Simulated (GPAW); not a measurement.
# ZnS (Wurtzite-2H) (P6_3mc) in GPAW: notebook

One crystal, ZnS (Wurtzite-2H), is run at these levels: PBEsol; tasks: relaxation of cell and atoms.

Program: GPAW 26.7.0. These are calculated values, not measurements. Logs are shortened: lines on timing, memory, paths and dates and some standing lists are left out, and cuts for length are marked. The log counts tension as positive stress, the text compression.

### 1 Starting point

It takes space group P6_3mc (No. 186, hexagonal). Conventional cell: a = 3.811 Å, b = 3.811 Å, c = 6.234 Å, α = 90.00°, β = 90.00°, γ = 120.00°. Zn (site symmetry 3m) has 4 S at 2.31 to 2.40 Å as nearest neighbours. S (site symmetry 3m) is surrounded by 4 Zn at 2.31 to 2.40 Å.

### 2 Relaxation of cell and atoms, PBEsol, target pressure 5 GPa, at which the enthalpy is minimised

Contents of run.py:

```python
from ase import Atoms
from ase.filters import FrechetCellFilter
from ase.io import write
from ase.optimize import BFGS
from ase.units import GPa
from gpaw import GPAW, PW, setup_paths

setup_paths.insert(0, '.')

atoms = Atoms(['Zn', 'Zn', 'S', 'S'],
              cell=[[3.811, 0.0, 0.0],
                    [-1.9055, 3.3004228138, 0.0],
                    [0.0, 0.0, 6.234]],
              scaled_positions=[[0.6666666667, 0.3333333333, 0.5],
                                [0.3333333333, 0.6666666667, 0.0],
                                [0.6666666667, 0.3333333333, 0.885],
                                [0.3333333333, 0.6666666667, 0.385]],
              pbc=True)

calc = GPAW(mode=PW(600),
            xc='PBEsol',
            kpts={'size': (5, 5, 3), 'gamma': True},
            occupations={'name': 'fermi-dirac', 'width': 0.05},
            nbands=31,
            convergence={'density': 1e-05, 'forces': 0.0001},
            maxiter=150,
            txt='gpaw.txt')
atoms.calc = calc
opt = BFGS(FrechetCellFilter(atoms, scalar_pressure=5 * GPa), trajectory='relax.traj', logfile='-')
done = opt.run(fmax=0.02, steps=60)
calc.write('gs.gpw')
write('result.traj', atoms)
print('Converged:', done)
print('Cell:', atoms.cell.cellpar().round(4))
print('Volume:', round(atoms.get_volume(), 4))
print(atoms.get_scaled_positions().round(5))
```

Potentials or basis: PAW data sets generated in the run's folder for this functional, pw.

Started as:

```
gpaw-setup -f PBEsol S Zn
OMP_NUM_THREADS=1 python run.py
```

gpaw.txt:

```text
__  _  _
 | _ |_)|_||  |
 |__||  | ||/\| - 26.7.0

Input parameters:
  mode=PW(ecut=600.0),
  convergence={'density': 1e-05, 'forces': 0.0001},
  kpts=MonkhorstPack(size=(5, 5, 3), gamma=True),
  maxiter=150,
  nbands=31,
  occupations=Occupations(name='fermi-dirac', width=0.05),
  xc=XC(name='PBEsol')

Diagonalizing LCAO Hamiltonian
Converting LCAO to pw mode

            S

            Zn
        S

        Zn

Atoms  # Å, Bohr magnetons
|   | symbol |         x |        y |        z |    initial magnetic moments |
|---|--------|-----------|----------|----------|-----------------------------|
| 0 |     Zn |  1.905500 | 1.100141 | 3.117000 | ( 0.0000,  0.0000,  0.0000) |
| 1 |     Zn | -0.000000 | 2.200282 | 0.000000 | ( 0.0000,  0.0000,  0.0000) |
| 2 |      S |  1.905500 | 1.100141 | 5.517090 | ( 0.0000,  0.0000,  0.0000) |
| 3 |      S | -0.000000 | 2.200282 | 2.400090 | ( 0.0000,  0.0000,  0.0000) |

Unit cell  # Å
| periodic |         x |        y |        z |  lengths |     angles |
|----------|-----------|----------|----------|----------|------------|
|      yes |  3.811000 | 0.000000 | 0.000000 | 3.811000 |  90.000000 |
|      yes | -1.905500 | 3.300423 | 0.000000 | 3.811000 |  90.000000 |
|      yes |  0.000000 | 0.000000 | 6.234000 | 6.234000 | 120.000000 |

Number of symmetries: 6
Symmetry operations  # r_c * U_cc + t_c -> r_c
|   | kind |            matrix            |
|---|------|------------------------------|
| 0 |  σ   |  1, 1, 0,  0,-1, 0,  0, 0, 1 |
| 1 |  E   |  1, 0, 0,  0, 1, 0,  0, 0, 1 |
| 2 |  C3  |  0, 1, 0, -1,-1, 0,  0, 0, 1 |
| 3 |  σ   |  0,-1, 0, -1, 0, 0,  0, 0, 1 |
| 4 |  σ   | -1, 0, 0,  1, 1, 0,  0, 0, 1 |
| 5 |  C3  | -1,-1, 0,  1, 0, 0,  0, 0, 1 |
[... 192 lines left out ...]
Gap: 2.103 eV
Transition (v -> c):
  (s=0, k=0, n=17, [0.00, 0.00, 0.00]) -> (s=0, k=0, n=18, [0.00, 0.00, 0.00])
No difference between direct/indirect transitions

Stress tensor  # eV/Ang^3
|        x |         y |         z |
|----------|-----------|-----------|
| 0.003692 |  0.000000 |  0.000000 |
| 0.000000 |  0.003692 | -0.000000 |
| 0.000000 | -0.000000 |  0.016075 |

Forces  # eV/Ang
|       x |       y |        z |
|---------|---------|----------|
| 0.00000 | 0.00000 |  0.31544 |  # Zn   0
| 0.00000 | 0.00000 |  0.31547 |  # Zn   1
| 0.00000 | 0.00000 | -0.31543 |  # S    2
| 0.00000 | 0.00000 | -0.31543 |  # S    3

Interpolating wave functions to new cell

           S

           Zn
        S
[... 224 lines left out ...]
Stress tensor  # eV/Ang^3
|         x |         y |         z |
|-----------|-----------|-----------|
|  0.000754 |  0.000000 | -0.000000 |
|  0.000000 |  0.000754 | -0.000000 |
| -0.000000 | -0.000000 |  0.011387 |

Forces  # eV/Ang
|       x |        y |        z |
|---------|----------|----------|
| 0.00000 |  0.00000 |  0.28110 |  # Zn   0
| 0.00000 | -0.00000 |  0.28112 |  # Zn   1
| 0.00000 |  0.00000 | -0.28108 |  # S    2
| 0.00000 |  0.00000 | -0.28108 |  # S    3

Interpolating wave functions to new cell

           S

        S  Zn

        Zn

Atoms  # Å, Bohr magnetons
|   | symbol |         x |        y |        z |    initial magnetic moments |
|---|--------|-----------|----------|----------|-----------------------------|
| 0 |     Zn |  1.859563 | 1.073619 | 3.059794 | ( 0.0000,  0.0000,  0.0000) |
| 1 |     Zn | -0.000000 | 2.147239 | 0.042698 | ( 0.0000,  0.0000,  0.0000) |
| 2 |      S |  1.859563 | 1.073619 | 5.297573 | ( 0.0000,  0.0000,  0.0000) |
| 3 |      S | -0.000000 | 2.147239 | 2.280474 | ( 0.0000,  0.0000,  0.0000) |

Unit cell  # Å
| periodic |         x |        y |        z |  lengths |     angles |
|----------|-----------|----------|----------|----------|------------|
|      yes |  3.719127 | 0.000000 | 0.000000 | 3.719127 |  90.000000 |
|      yes | -1.859563 | 3.220858 | 0.000000 | 3.719127 |  90.000000 |
|      yes |  0.000000 | 0.000000 | 6.034198 | 6.034198 | 120.000000 |

Number of symmetries: 6
Symmetry operations  # r_c * U_cc + t_c -> r_c
|   | kind |            matrix            |
|---|------|------------------------------|
| 0 |  σ   |  1, 1, 0,  0,-1, 0,  0, 0, 1 |
| 1 |  E   |  1, 0, 0,  0, 1, 0,  0, 0, 1 |
| 2 |  C3  |  0, 1, 0, -1,-1, 0,  0, 0, 1 |
| 3 |  σ   |  0,-1, 0, -1, 0, 0,  0, 0, 1 |
| 4 |  σ   | -1, 0, 0,  1, 1, 0,  0, 0, 1 |
| 5 |  C3  | -1,-1, 0,  1, 0, 0,  0, 0, 1 |
[... 220 lines left out ...]
Atoms  # Å, Bohr magnetons
|   | symbol |         x |        y |        z |    initial magnetic moments |
|---|--------|-----------|----------|----------|-----------------------------|
| 0 |     Zn |  1.867313 | 1.078093 | 3.070105 | ( 0.0000,  0.0000,  0.0000) |
| 1 |     Zn | -0.000000 | 2.156187 | 0.032601 | ( 0.0000,  0.0000,  0.0000) |
| 2 |      S |  1.867313 | 1.078093 | 5.343789 | ( 0.0000,  0.0000,  0.0000) |
| 3 |      S | -0.000000 | 2.156187 | 2.306283 | ( 0.0000,  0.0000,  0.0000) |

Unit cell  # Å
| periodic |         x |         y |        z |  lengths |     angles |
|----------|-----------|-----------|----------|----------|------------|
|      yes |  3.734625 | -0.000000 | 0.000000 | 3.734625 |  90.000000 |
|      yes | -1.867313 |  3.234280 | 0.000000 | 3.734625 |  90.000000 |
|      yes |  0.000000 |  0.000000 | 6.075012 | 6.075012 | 120.000000 |

Number of symmetries: 6
Symmetry operations  # r_c * U_cc + t_c -> r_c
|   | kind |            matrix            |
|---|------|------------------------------|
| 0 |  σ   |  1, 1, 0,  0,-1, 0,  0, 0, 1 |
| 1 |  E   |  1, 0, 0,  0, 1, 0,  0, 0, 1 |
| 2 |  C3  |  0, 1, 0, -1,-1, 0,  0, 0, 1 |
| 3 |  σ   |  0,-1, 0, -1, 0, 0,  0, 0, 1 |
| 4 |  σ   | -1, 0, 0,  1, 1, 0,  0, 0, 1 |
| 5 |  C3  | -1,-1, 0,  1, 0, 0,  0, 0, 1 |
[... 1406 lines left out ...]
Stress tensor  # eV/Ang^3
|         x |         y |         z |
|-----------|-----------|-----------|
| -0.030940 |  0.000000 | -0.000000 |
| -0.000000 | -0.030940 | -0.000000 |
| -0.000000 | -0.000000 | -0.031889 |

Forces  # eV/Ang
|       x |        y |        z |
|---------|----------|----------|
| 0.00000 |  0.00000 |  0.03511 |  # Zn   0
| 0.00000 | -0.00000 |  0.03513 |  # Zn   1
| 0.00000 | -0.00000 | -0.03504 |  # S    2
| 0.00000 |  0.00000 | -0.03511 |  # S    3

Interpolating wave functions to new cell

           S

        S  Zn
[... 473 lines left out ...]
Forces  # eV/Ang
|        x |        y |        z |
|----------|----------|----------|
| -0.00000 | -0.00000 |  0.01947 |  # Zn   0
|  0.00000 |  0.00000 |  0.01951 |  # Zn   1
| -0.00000 |  0.00000 | -0.01940 |  # S    2
|  0.00000 |  0.00000 | -0.01948 |  # S    3

# Writing to gs.gpw (mode='')
```

stdout:

```text
Step          Energy          fmax
BFGS:    0      -12.823215        0.926869
BFGS:    1      -12.852729        0.828142
BFGS:    2      -12.950946        0.361411
BFGS:    3      -12.959810        0.153296
BFGS:    4      -12.960874        0.117604
BFGS:    5      -12.962420        0.070807
BFGS:    6      -12.962565        0.053348
BFGS:    7      -12.962677        0.032975
BFGS:    8      -12.962923        0.034272
BFGS:    9      -12.963183        0.033647
BFGS:   10      -12.963368        0.019088
Converged: True
Cell: [  3.7119   3.7119   6.0999  90.      90.     120.    ]
Volume: 72.7863
[[0.66667 0.33333 0.50553]
 [0.33333 0.66667 0.00553]
 [0.66667 0.33333 0.87947]
 [0.33333 0.66667 0.37947]]
```

Run time: 3.6 min. Hardware: 1 thread of Arm Neoverse V1, shared host; peak memory 0.26 GiB.

What came out:

```
Free energy                                            : -15.2348 eV
Relaxed volume                                         : 18.20 Å³/atom
Relaxed cell                                           : a = 3.712 Å, b = 3.712 Å, c = 6.100 Å, α = 90.00°, β = 90.00°, γ = 120.00°
Space group after relaxing (to 0.05 Å)                 : P6_3mc (No. 186)
Energy change on relaxing (the enthalpy is what falls) : +8.8 meV/atom
Ionic steps                                            : 11
Pressure after relaxing                                : 5.0 GPa
Largest force after relaxing                           : 0.020 eV/Å
Band gap on the k mesh                                 : 2.39 eV, direct
```

Forces on the atoms (eV/Å):
```
Zn   0.000  0.000  0.019
Zn   0.000  0.000  0.020
S    0.000  0.000 -0.019
S    0.000  0.000 -0.019
```

Step by step:
```csv
step,energy change (eV),largest force (eV/Å),pressure (GPa),volume (Å³)
1,0.0000,0.3155,-1.25,78.41
2,-0.0095,0.2811,-0.69,77.77
3,0.0635,0.2701,5.74,72.28
4,0.0204,0.0649,4.18,73.38
5,0.0261,0.0599,4.46,73.16
6,0.0393,0.0031,5.10,72.69
7,0.0391,0.0145,5.10,72.69
8,0.0380,0.0274,5.05,72.72
9,0.0368,0.0351,5.01,72.76
10,0.0355,0.0344,4.96,72.79
11,0.0354,0.0195,4.95,72.79
```

Final structure:
```
Zn S
1.0
     3.71193    0.00000    0.00000
    -1.85596    3.21462    0.00000
     0.00000    0.00000    6.09986
Zn S
2 2
Direct
  0.66667 0.33333 0.50553
  0.33333 0.66667 0.00553
  0.66667 0.33333 0.87947
  0.33333 0.66667 0.37947
```

Caveat: the real-space grid changes only in steps as the cell moves. PBEsol gaps usually lie below the measured ones, often by a third to a half.

### 3 Relaxation of cell and atoms, PBEsol, target pressure 10 GPa, at which the enthalpy is minimised

Changes to run.py since step 2:

```diff
@@ -28,3 +28,3 @@
 atoms.calc = calc
-opt = BFGS(FrechetCellFilter(atoms, scalar_pressure=5 * GPa), trajectory='relax.traj', logfile='-')
+opt = BFGS(FrechetCellFilter(atoms, scalar_pressure=10 * GPa), trajectory='relax.traj', logfile='-')
 done = opt.run(fmax=0.02, steps=60)
```

Potentials or basis: PAW data sets generated in the run's folder for this functional, pw.

Started as:

```
gpaw-setup -f PBEsol S Zn
OMP_NUM_THREADS=1 python run.py
```

gpaw.txt:

```text
__  _  _
 | _ |_)|_||  |
 |__||  | ||/\| - 26.7.0

Input parameters:
  mode=PW(ecut=600.0),
  convergence={'density': 1e-05, 'forces': 0.0001},
  kpts=MonkhorstPack(size=(5, 5, 3), gamma=True),
  maxiter=150,
  nbands=31,
  occupations=Occupations(name='fermi-dirac', width=0.05),
  xc=XC(name='PBEsol')

Diagonalizing LCAO Hamiltonian
Converting LCAO to pw mode

            S

            Zn
        S

        Zn

Atoms  # Å, Bohr magnetons
|   | symbol |         x |        y |        z |    initial magnetic moments |
|---|--------|-----------|----------|----------|-----------------------------|
| 0 |     Zn |  1.905500 | 1.100141 | 3.117000 | ( 0.0000,  0.0000,  0.0000) |
| 1 |     Zn | -0.000000 | 2.200282 | 0.000000 | ( 0.0000,  0.0000,  0.0000) |
| 2 |      S |  1.905500 | 1.100141 | 5.517090 | ( 0.0000,  0.0000,  0.0000) |
| 3 |      S | -0.000000 | 2.200282 | 2.400090 | ( 0.0000,  0.0000,  0.0000) |

Unit cell  # Å
| periodic |         x |        y |        z |  lengths |     angles |
|----------|-----------|----------|----------|----------|------------|
|      yes |  3.811000 | 0.000000 | 0.000000 | 3.811000 |  90.000000 |
|      yes | -1.905500 | 3.300423 | 0.000000 | 3.811000 |  90.000000 |
|      yes |  0.000000 | 0.000000 | 6.234000 | 6.234000 | 120.000000 |

[... 1218 lines left out ...]
|      yes |  3.664331 | 0.000000 | -0.000000 | 3.664331 |  90.000000 |
|      yes | -1.832166 | 3.173404 |  0.000000 | 3.664331 |  90.000000 |
|      yes | -0.000000 | 0.000000 |  5.974610 | 5.974610 | 120.000000 |

Number of symmetries: 6
Symmetry operations  # r_c * U_cc + t_c -> r_c
|   | kind |            matrix            |
|---|------|------------------------------|
| 0 |  σ   |  1, 1, 0,  0,-1, 0,  0, 0, 1 |
| 1 |  E   |  1, 0, 0,  0, 1, 0,  0, 0, 1 |
| 2 |  C3  |  0, 1, 0, -1,-1, 0,  0, 0, 1 |
| 3 |  σ   |  0,-1, 0, -1, 0, 0,  0, 0, 1 |
| 4 |  σ   | -1, 0, 0,  1, 1, 0,  0, 0, 1 |
| 5 |  C3  | -1,-1, 0,  1, 0, 0,  0, 0, 1 |
[... 459 lines left out ...]
Atoms  # Å, Bohr magnetons
|   | symbol |         x |        y |        z |    initial magnetic moments |
|---|--------|-----------|----------|----------|-----------------------------|
| 0 |     Zn |  1.830703 | 1.056957 | 3.021229 | ( 0.0000,  0.0000,  0.0000) |
| 1 |     Zn | -0.000000 | 2.113914 | 0.029117 | ( 0.0000,  0.0000,  0.0000) |
| 2 |      S |  1.830703 | 1.056957 | 5.266924 | ( 0.0000,  0.0000,  0.0000) |
| 3 |      S | -0.000000 | 2.113914 | 2.274810 | ( 0.0000,  0.0000,  0.0000) |

Unit cell  # Å
| periodic |         x |         y |        z |  lengths |     angles |
|----------|-----------|-----------|----------|----------|------------|
|      yes |  3.661406 | -0.000000 | 0.000000 | 3.661406 |  90.000000 |
|      yes | -1.830703 |  3.170871 | 0.000000 | 3.661406 |  90.000000 |
|      yes | -0.000000 |  0.000000 | 5.984225 | 5.984225 | 120.000000 |

Number of symmetries: 6
Symmetry operations  # r_c * U_cc + t_c -> r_c
|   | kind |            matrix            |
|---|------|------------------------------|
| 0 |  σ   |  1, 1, 0,  0,-1, 0,  0, 0, 1 |
| 1 |  E   |  1, 0, 0,  0, 1, 0,  0, 0, 1 |
| 2 |  C3  |  0, 1, 0, -1,-1, 0,  0, 0, 1 |
| 3 |  σ   |  0,-1, 0, -1, 0, 0,  0, 0, 1 |
| 4 |  σ   | -1, 0, 0,  1, 1, 0,  0, 0, 1 |
| 5 |  C3  | -1,-1, 0,  1, 0, 0,  0, 0, 1 |
[... 1162 lines left out ...]
Stress tensor  # eV/Ang^3
|         x |         y |         z |
|-----------|-----------|-----------|
| -0.062352 |  0.000000 |  0.000000 |
|  0.000000 | -0.062352 | -0.000000 |
|  0.000000 | -0.000000 | -0.061474 |

Forces  # eV/Ang
|       x |       y |        z |
|---------|---------|----------|
| 0.00000 | 0.00000 |  0.00958 |  # Zn   0
| 0.00000 | 0.00000 |  0.00952 |  # Zn   1
| 0.00000 | 0.00000 | -0.00955 |  # S    2
| 0.00000 | 0.00000 | -0.00950 |  # S    3

# Writing to gs.gpw (mode='')
```

stdout:

```text
Step          Energy          fmax
BFGS:    0      -10.376210        1.538620
BFGS:    1      -10.458610        1.371542
BFGS:    2      -10.723728        0.561256
BFGS:    3      -10.740529        0.150393
BFGS:    4      -10.741634        0.097834
BFGS:    5      -10.742543        0.097437
BFGS:    6      -10.742833        0.072033
BFGS:    7      -10.743042        0.043981
BFGS:    8      -10.743301        0.048612
BFGS:    9      -10.743713        0.050339
BFGS:   10      -10.744049        0.032541
BFGS:   11      -10.744167        0.016357
Converged: True
Cell: [  3.6523   3.6523   6.0203  90.      90.     120.    ]
Volume: 69.5486
[[0.66667 0.33333 0.50612]
 [0.33333 0.66667 0.00613]
 [0.66667 0.33333 0.87887]
 [0.33333 0.66667 0.37887]]
```

Run time: 3.7 min. Hardware: 1 thread of Arm Neoverse V1, shared host; peak memory 0.26 GiB.

Results:

```
Free energy                                            : -15.0850 eV
Relaxed volume                                         : 17.39 Å³/atom
Relaxed cell                                           : a = 3.652 Å, b = 3.652 Å, c = 6.020 Å, α = 90.00°, β = 90.00°, γ = 120.00°
Space group after relaxing (to 0.05 Å)                 : P6_3mc (No. 186)
Energy change on relaxing (the enthalpy is what falls) : +46.3 meV/atom
Ionic steps                                            : 12
Pressure after relaxing                                : 9.9 GPa
Largest force after relaxing                           : 0.010 eV/Å
Band gap on the k mesh                                 : 2.59 eV, direct
```

Forces on the atoms (eV/Å):
```
Zn   0.000  0.000  0.010
Zn   0.000  0.000  0.010
S    0.000  0.000 -0.010
S    0.000  0.000 -0.009
```

The path:
```
step  energy change (eV)  largest force (eV/Å)  pressure (GPa)  volume (Å³)
   1              0.0000                0.3155           -1.25        78.41
   2             -0.0107                0.2881           -0.19        77.26
   3              0.2818                0.2882           12.26        68.33
   4              0.1605                0.0573            9.22        70.00
   5              0.1762                0.0525            9.67        69.73
   6              0.1914                0.0115           10.11        69.48
   7              0.1930                0.0199           10.16        69.44
   8              0.1908                0.0389           10.11        69.48
   9              0.1877                0.0506           10.02        69.52
  10              0.1839                0.0523            9.92        69.58
  11              0.1829                0.0337            9.89        69.59
  12              0.1852                0.0096            9.94        69.55
```

Final structure:
```
Zn S
1.0
     3.65234    0.00000    0.00000
    -1.82617    3.16302    0.00000
     0.00000    0.00000    6.02026
Zn S
2 2
Direct
  0.66667 0.33333 0.50612
  0.33333 0.66667 0.00613
  0.66667 0.33333 0.87887
  0.33333 0.66667 0.37887
```

Caveat: the real-space grid changes only in steps as the cell moves.

(Part 1 of 2 ends here.)
